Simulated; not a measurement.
The system is Ti2CN.

```
Ti N C
1.0
     1.51362    0.87389    4.95553
    -1.51362    0.87389    4.95553
     0.00000   -1.74778    4.95553
Ti N C
2 1 1
Direct
  0.25077 0.25077 0.25077
  0.74923 0.74923 0.74923
  0.50000 0.50000 0.50000
  0.00000 0.00000 0.00000
```

The cell comes from a database or a generator and needn't be the stable form of this composition.

Base run:

- Program: an electronic-structure code
- Functional: PBEsol
- Potentials or basis: built-in PAW
- Cutoff: 420 eV
- Density cutoff: 1680 eV
- k mesh: 10 × 10 × 10
- Occupations: fermi-dirac, width 0.05 eV
- Spin: no spin polarisation
- Hubbard terms: Ti d U = 2 eV

Its results: band gap on the k mesh none (metal or under the smearing width); pressure -4.0 GPa; largest force 0.046 eV/Å.

**Question.** The run is repeated on the same cell with these changes: hubbard terms from Ti d U = 2 eV to Ti d U = 5 eV. What comes out?

**Answer.** Band gap on the k mesh none (metal or under the smearing width); pressure 0.6 GPa; largest force 0.042 eV/Å.

Caveats: U without spin polarisation on a metal has little footing; the PAW data sets come from PBE, with cores solved anew for the run's functional, which leaves a small shift of forces and pressure; the density of states is complete only up to the lowest level of the last band computed.

Not every run made on this cell is shown here.

Cost: two timed runs behind this (inputs of 4 atoms) took 11 s of wall time each, on 2 threads of Arm Neoverse V2. Launch command: `dft run input.yaml --threads 2 --pin off --max-ram 5632MiB --backend cpu --events-out ev --progress --plain --runs-dir out`. The hosts were shared with other jobs. The program was a development build.
